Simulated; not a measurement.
# CeP2Pd2 (I4/mmm): single point with PBE

Aim: the single point of CeP2Pd2 with PBE.

All numbers are computed with an electronic-structure code; they aren't measurements. Logs are shortened: lines on timing, memory, paths and dates and some standing lists are left out, and cuts for length are marked.

## Step 1: The crystal as given

The structure is tetragonal, space group I4/mmm (No. 139). The conventional cell has a = 4.136 Å, b = 4.136 Å, c = 10.032 Å, α = 90.00°, β = 90.00°, γ = 90.00°. Ce (site symmetry 4/mmm) is surrounded by 8 P at 3.13 Å and 8 Pd at 3.25 Å. Pd (site symmetry -4m2) is surrounded by 4 P at 2.49 Å. Around P (site symmetry 4mm) lie 1 P at 2.24 Å and 4 Pd at 2.49 Å.

The cell is a database's computed one.

## Step 2: Single point, PBE, collinear spin, ferromagnetic start

File input.yaml:

```yaml
crystal:
  lattice:
    - [-2.06797807, 2.06797807, 5.01595997]
    - [2.06797807, -2.06797807, 5.01595997]
    - [2.06797807, 2.06797807, -5.01595997]
  atoms:
    - { symbol: Ce, position: [0.0, 0.0, 0.0], spin: 2.5 }
    - { symbol: Pd, position: [0.25, 0.75, 0.5] }
    - { symbol: Pd, position: [0.75, 0.25, 0.5] }
    - { symbol: P, position: [0.61144297, 0.61144297, 0.0] }
    - { symbol: P, position: [0.38855703, 0.38855703, 0.0] }
hamiltonian:
  xc: pbe
  pseudopotentials: { kind: paw }
magnetization:
  spin_polarized: true
kpoints:
  mp_grid: { grid: [9, 9, 9] }
scf:
  occupations: { method: fermi_dirac, width: 0.05 }
output:
  forces: true
  stress: true
  eigenvalues: true
```

Potentials or basis: built-in PAW.

Run with:

```bash
$ dft run input.yaml --threads 2 --pin off --max-ram 5120MiB --backend cpu --events-out ev --progress --plain --runs-dir out
```

What it wrote:

```text
Warning: where an SCF of this run starts from atoms to list the orders of its open shells, Ce (site 0, from 0) starts with 0.97 μB on its 4f shell and 1.03 μB on its 5d shell, in the place of the 2.50 μB that the deck gives it: its open shells can hold no more by Hund's first rule. To start from spheres of the given moment, type scf.initial_density.shell_occupations: []
Warning: RAYON_NUM_THREADS=2 ignored (pool sized by the plan → 2); use --threads N
band count auto-derived: 39 (N_el = 58.0; filled up to band 29; 37 by the electrons, moments and atoms)
Engine: dft, x86_64-unknown-linux-gnu
Pseudopotentials: kind: paw
Pseudopotential: Ce, paw, valence charge 12, recommended cutoff 420 eV (normal), Ce.paw
Pseudopotential: Pd, paw, valence charge 18, recommended cutoff 420 eV (normal), Pd.paw
Pseudopotential: P, paw, valence charge 5, recommended cutoff 420 eV (normal), P.paw
Functional definition: PBE
  parameter kappa = 0.804
  parameter beta = 0.06672455060314922
  exchange = pbe_x(kappa = kappa, mu = beta*pi^2/3)
  correlation = pbe_c(beta = beta)
Crystal: 5 atoms, lattice volume = 85.804 Å³
Basis set: ecut = 420 eV, 1677 PW (Γ), exchange–correlation on 80×80×80 points (8 copies of the dense FFT grid, shifted against one another)
Bands: 39, of which v1, the nominal top of the filled ones, is band 29 counted from 1 (28 counted from 0)
Symmetry: 16 space group operations
Space group: I4/mmm (ITA 139), of the structure as read, at distance tolerance 4.4e-5 Å
Magnetic group: BNS 139.531 (UNI 1191), of the structure as read, at distance tolerance 4.4e-5 Å
k-points: 75 of 729
Non-local potential: Ce, projectors of the file, l = 0: 3, l = 1: 2, l = 2: 2, l = 3: 3
Non-local potential: Pd, projectors of the file, l = 0: 2, l = 1: 2, l = 2: 2, l = 3: 1
Non-local potential: P, projectors of the file, l = 0: 2, l = 1: 2, l = 2: 2
PAW form: soft (Blöchl's): semilocal exchange-correlation on the pseudo side does not see the compensation charge
PAW one-centre angular grid: Ce, 590 points (default); XC on 64 Gauss nodes
PAW one-centre angular grid: Pd, 590 points (default); XC on 64 Gauss nodes
PAW one-centre angular grid: P, 110 points (default); XC on 64 Gauss nodes
Initial density: superposition of atomic densities (chi_scale 0.1, normalization cell, long waves kept (reshape's long-wave potential 0.00 eV rms))
Starting moments: Σ|m| = 2.5 μB on 1 of 5 sites
Initial wavefunctions: pseudopotential atomic-orbital guess
Functional: x = pbe(κ = 0.804, μ = 0.2195149727645171), c = pbe(β = 0.06672455060314922)
SCF iter   1: F=—  HF=-22053.385852 eV  |F-HF|=—  |Δ(HF+E_count)|=         —  Δρ=1.56e-1 (↑1.56e-1 ↓1.56e-1)  dr2=1.47e2  dr2_m=4.03e-1  M=0.612 μB ∫|m|=0.964 μB  β_m=0.30  ethr=3.10e-3  ⟨swp⟩=6.4  Hψ=24108  notcnv=0
Mixer restart at iter 1: flushing history
preconditioner: auto → Kerker (q_TF=auto, 2.556 Å⁻¹)  [metal: Δε(μ)=0.002 eV  Ē_g=8.058 eV  σ=0.050 eV  W_gap=0.01  n_scr=32 (ndim 8)  ℏωp=25.4 eV  f_vac=0.001  D(μ)=4.86/eV (n_scr^D=36)]
spin=Collinear: Kerker preconditioning applied to the charge; magnetization (m = ρ↑ − ρ↓) channel mixes plain (no charge-response kernel on spin).
SCF iter   2: F=—  HF=-22038.358449 eV  |F-HF|=—  |Δ(HF+E_count)|=    1.50e1  Δρ=4.76e-2 (↑3.95e-2 ↓4.76e-2)  dr2=4.30e0  dr2_m=2.05e-1  M=0.486 μB ∫|m|=0.671 μB  β_m=0.32  ethr=3.10e-3  ⟨swp⟩=4.0  Hψ=16550  notcnv=0
SCF iter   3: F=—  HF=-22037.817953 eV  |F-HF|=—  |Δ(HF+E_count)|=   5.40e-1  Δρ=3.20e-2 (↑2.51e-2 ↓3.20e-2)  dr2=1.71e0  dr2_m=8.95e-2  M=0.449 μB ∫|m|=0.613 μB  β_m=0.55  ethr=3.10e-3  ⟨swp⟩=2.8  Hψ=8927  notcnv=0
SCF iter   4: F=—  HF=-22037.474842 eV  |F-HF|=—  |Δ(HF+E_count)|=   3.43e-1  Δρ=6.29e-3 (↑6.29e-3 ↓4.34e-3)  dr2=1.20e-1  dr2_m=4.99e-3  M=0.430 μB ∫|m|=0.525 μB  β_m=0.78  ethr=2.94e-3  ⟨swp⟩=4.1  Hψ=12442  notcnv=0  defer=3
SCF iter   5: F=—  HF=-22037.525285 eV  |F-HF|=—  |Δ(HF+E_count)|=   5.04e-2  Δρ=3.40e-3 (↑3.40e-3 ↓1.93e-3)  dr2=6.19e-2  dr2_m=1.11e-3  M=0.466 μB ∫|m|=0.531 μB  β_m=0.85  ethr=2.07e-4  ⟨swp⟩=3.5  Hψ=12702  notcnv=0
SCF iter   6: F=—  HF=-22037.535023 eV  |F-HF|=—  |Δ(HF+E_count)|=   9.74e-3  Δρ=1.84e-3 (↑1.84e-3 ↓1.57e-3)  dr2=2.45e-2  dr2_m=8.61e-5  M=0.496 μB ∫|m|=0.548 μB  β_m=0.93  ethr=1.07e-4  ⟨swp⟩=3.2  Hψ=11455  notcnv=0
SCF iter   7: F=—  HF=-22037.531100 eV  |F-HF|=—  |Δ(HF+E_count)|=   3.92e-3  Δρ=4.24e-4 (↑4.24e-4 ↓3.70e-4)  dr2=9.63e-4  dr2_m=7.52e-6  M=0.508 μB ∫|m|=0.561 μB  β_m=0.96  ethr=4.23e-5  ⟨swp⟩=2.3  Hψ=10512  notcnv=0
SCF iter   8: F=—  HF=-22037.531215 eV  |F-HF|=—  |Δ(HF+E_count)|=   1.15e-4  Δρ=3.18e-4 (↑3.18e-4 ↓8.03e-5)  dr2=1.79e-4  dr2_m=1.77e-5  M=0.506 μB ∫|m|=0.561 μB  β_m=0.98  ethr=1.66e-6  ⟨swp⟩=2.0  Hψ=9753  notcnv=0
SCF iter   9: F=—  HF=-22037.531322 eV  |F-HF|=—  |Δ(HF+E_count)|=   1.07e-4  Δρ=6.70e-5 (↑6.70e-5 ↓2.55e-5)  dr2=6.43e-6  dr2_m=7.68e-7  M=0.504 μB ∫|m|=0.558 μB  β_m=0.99  ethr=3.08e-7  ⟨swp⟩=2.0  Hψ=9997  notcnv=0
SCF iter  10: F=—  HF=-22037.531859 eV  |F-HF|=—  |Δ(HF+E_count)|=   5.37e-4  Δρ=1.45e-5 (↑1.45e-5 ↓7.62e-6)  dr2=1.40e-7  dr2_m=6.06e-8  M=0.503 μB ∫|m|=0.557 μB  β_m=0.99  ethr=1.11e-8  ⟨swp⟩=2.1  Hψ=10366  notcnv=0  defer=1
SCF iter  11: F=—  HF=-22037.531860 eV  |F-HF|=—  |Δ(HF+E_count)|=   7.67e-7  Δρ=2.39e-5 (↑2.39e-5 ↓9.99e-6)  dr2=1.81e-7  dr2_m=2.16e-7  M=0.503 μB ∫|m|=0.558 μB  β_m=0.99  ethr=2.42e-10  ⟨swp⟩=2.8  Hψ=10574  notcnv=0
SCF iter  12: F=—  HF=-22037.531860 eV  |F-HF|=—  |Δ(HF+E_count)|=   4.64e-7  Δρ=4.72e-6 (↑4.72e-6 ↓1.81e-6)  dr2=2.00e-8  dr2_m=3.45e-9  M=0.504 μB ∫|m|=0.558 μB  β_m=1.00  ethr=2.42e-10  ⟨swp⟩=2.1  Hψ=9697  notcnv=0
SCF iter  13: F=—  HF=-22037.531860 eV  |F-HF|=—  |Δ(HF+E_count)|=   5.89e-8  Δρ=2.64e-6 (↑2.64e-6 ↓1.28e-6)  dr2=5.77e-9  dr2_m=2.42e-9  M=0.504 μB ∫|m|=0.558 μB  β_m=1.00  ethr=3.44e-11  ⟨swp⟩=2.0  Hψ=9908  notcnv=0
iter 14 did not close the SCF: its close was put off for a magnetic moment that had not settled (scf_convergence_deferred on its scf_iter line)
SCF iter  14: F=-22037.531860 eV  HF=-22037.531860 eV  |F-HF|=2.70e-8  |Δ(HF+E_count)|=   6.26e-9  Δρ=4.42e-6 (↑4.42e-6 ↓8.52e-7)  dr2=2.81e-8  dr2_m=3.24e-9  M=0.504 μB ∫|m|=0.558 μB  β_m=0.98  ethr=9.95e-12  ⟨swp⟩=3.7  Hψ=22536  notcnv=0
SCF iter  15: F=-22037.531860 eV  HF=-22037.531860 eV  |F-HF|=3.67e-9  |Δ(HF+E_count)|=   1.07e-9  Δρ=1.67e-6 (↑1.67e-6 ↓2.40e-7)  dr2=3.79e-9  dr2_m=4.46e-10  M=0.504 μB ∫|m|=0.558 μB  ethr=9.95e-12  ⟨swp⟩=1.9  Hψ=12690  notcnv=0
SCF 1 converged in 15 iterations: F = -22037.531860 eV  dr2 = 3.79e-9
SCF converged after 15 iterations
Magnetization: 0.5042 μB (29.2521 up, 28.7479 down)
Absolute magnetization: 0.5582 μB (∫|ρ↑−ρ↓|, with the PAW one-centre terms)
Spin contamination: 0.0162 ħ² per cell (⟨S²⟩ above its minimum at these occupations)
Per-site moments (μB) at R_I (Å): [(0.4892947066877546, 1.291524353085896), (-0.006978728056572879, 1.0278299779426192), (-0.006978728056572662, 1.0278299779426192), (-0.004397757637939009, 0.9223392361555529), (-0.004397757637939038, 0.9223392361555529)]
Free energy (F): -22037.531860 eV
Harris-Foulkes:  -22037.531860 eV  (|F-HF|=3.67e-9)
Internal energy: -22037.478250 eV  (E = F + TS)
E sigma→0 (E₀):  -22037.505055 eV
Entropy (-TS):   -0.053610 eV (-10.722 meV/atom)
Fermi energy:    16.163233 eV
--- Per-component energies (eV) ---
  E_band       = -339.810203
  E_kinetic    = 1545.754274
  E_local      = -5643.163080  (includes V_loc(G=0)·N_el)
  E_nonlocal   = 458.199792
  E_hartree    = 2368.366655
  E_xc         = -687.780174
  E_vxc        = -798.407986  (∫ρ·V_xc dr)
  E_paw        = -14118.158614  (= ΣΔE_a)
  E_vpaw       = -638.926241  (= ΣTr[D̂ρ^β])
  E_aug_tail   = 0.000399  (compensation charges beyond the density's cutoff)
  E_ewald      = -5960.697502
  E_smearing   = -0.053610  (= −TS)
  E_closure    = 0.000000  (closes the sum)
  Σ components = -22037.531860   (vs F -22037.531860, Δ=0.00e0)
--- Forces (eV/Å), atoms counted from 1 ---
  atom   1  Ce     0.00000000     0.00000000    -0.00000000
  atom   2  Pd     0.00000000     0.00000000     0.00000000
  atom   3  Pd     0.00000000    -0.00000000     0.00000000
  atom   4  P     -0.00000000    -0.00000000     0.01445639
  atom   5  P     -0.00000000     0.00000000    -0.01445639
  max |Σ_I F_I| component: 1.04e-17 eV/Å
--- Stress (GPa, compression-positive) ---
       -0.522449       0.000000       0.000000
        0.000000      -0.522449      -0.000000
       -0.000000       0.000000       0.684680
  P = ⅓ Tr σ = -0.1201 GPa (-1.201 kbar)
--- Band table (eV; the first three rows and the last of 150) ---
  k-point 0 ↑: bands = ["-68.8425", "-68.8264", "-34.6537", "-34.6309", "-34.6192", "-34.6192", "-34.5138", "-34.5138", "-18.6812", "-1.5901", "-1.4333", "-1.4333", "2.7494", "6.0278", "8.6161", "10.6187", "10.6187", "11.2155", "12.1869", "12.4093", "12.4093", "12.8371", "13.0109", "13.8722", "14.0670", "14.0670", "14.8753", "14.9053", "15.1744", "15.1744", "16.3080", "16.3525", "16.4258", "16.4820", "16.4820", "17.1672", "17.1672", "18.3491", "18.4080"]
  k-point 1 ↑: bands = ["-68.8416", "-68.8274", "-34.6524", "-34.6322", "-34.6207", "-34.6058", "-34.5278", "-34.5127", "-18.6768", "-1.5799", "-1.5162", "-1.4659", "2.9632", "6.0222", "8.8060", "10.2832", "10.7332", "11.3925", "11.8422", "12.1061", "12.7506", "12.8314", "12.9679", "13.6419", "13.6554", "14.1437", "14.5338", "14.8987", "15.1275", "15.7619", "16.3317", "16.3802", "16.4432", "16.4583", "16.4799", "16.7347", "17.4512", "18.5393", "18.8054"]
  k-point 2 ↑: bands = ["-68.8392", "-68.8298", "-34.6489", "-34.6356", "-34.6245", "-34.5717", "-34.5629", "-34.5097", "-18.6658", "-1.6600", "-1.5561", "-1.5473", "3.3422", "6.0230", "9.1721", "9.9420", "11.0392", "11.2897", "11.6799", "11.7432", "12.4934", "12.8369", "13.0810", "13.2294", "13.2590", "14.2509", "14.3233", "14.7271", "15.3310", "16.1728", "16.3560", "16.4067", "16.4363", "16.4437", "16.4744", "16.5176", "18.4939", "18.7398", "18.8522"]
  k-point 74 ↓: bands = ["-68.8479", "-68.8328", "-34.6593", "-34.6377", "-34.6221", "-34.6219", "-34.5232", "-34.5230", "-18.4388", "-1.5191", "-1.2984", "-1.2248", "3.2687", "5.2994", "9.4549", "10.6327", "10.6374", "11.3075", "11.5207", "11.5464", "11.6437", "12.4395", "13.7129", "13.7753", "14.1354", "14.8038", "14.9020", "16.3880", "16.4715", "16.5026", "16.5795", "16.5945", "16.7855", "16.9470", "17.1061", "17.3045", "18.1892", "18.2228", "18.2581"]
```

Wall time 35 s (2 threads of Intel Xeon at 2.70GHz, shared host); peak memory 0.75 GiB.

What came out:

| Property | Result |
| --- | --- |
| Free energy | -22037.5319 eV |
| Pressure | -0.1 GPa |
| Band gap on the k mesh | none (metal or under the smearing width) |
| Net moment | 0.50 μB per cell |
| Absolute moment | 0.56 μB per cell |
| Site moments | Ce +0.49; Pd -0.01; P -0.00 μB |

Caveat: the magnetic or orbital state may not be the lowest; spin-orbit coupling is left out, which moves the levels of the heavy elements; without U or exact exchange the f levels are misplaced, which can close gaps and shift moments and volumes.
